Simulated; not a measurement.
All numbers below come from an electronic-structure code, DFT PBE, scalar-relativistic, plane waves, PAW. All cells share a 420 eV cutoff and Γ-centred k meshes spaced at most 0.3 Å⁻¹ (0.19 for metals, 2π included).

All energies are static (0 K, no zero-point motion). Only the structures computed here compete, so a lower one can exist. The k mesh leaves about 4 meV/atom of noise in metals. Spin–orbit coupling is left out. No run is spin-polarised.

Task: Which is lower for Zr₃Hg, the Na3As or the BiF3 (D0_3) structure, and by how much?

Result: The BiF3 (D0_3) structure, by 122 meV/atom. It takes 21.8 Å³/atom against 23.4.

Task: Which is lower for Zr₃Hg, the Na3As or the Ni3Sn (D0_19) structure, and by how much?

Result: The Ni3Sn (D0_19) structure, by 215 meV/atom. It takes 22.1 Å³/atom against 23.4.

Task: Which is lower for Zr₃Hg, the A15 or the Ni3Sn (D0_19) structure, and by how much?

Result: The A15 structure, by 104 meV/atom. It takes 21.9 Å³/atom against 22.1.

Timing: 6 of the runs behind this (PBE cell relaxation; inputs of 2 to 8 atoms) took 12 s to 7.9 min of wall time each (median 69 s), on one thread of AMD EPYC 9R45 (Zen 5) or Arm Neoverse V2 (where recorded). Some hosts were shared, so the times are rough. The program was a development build.
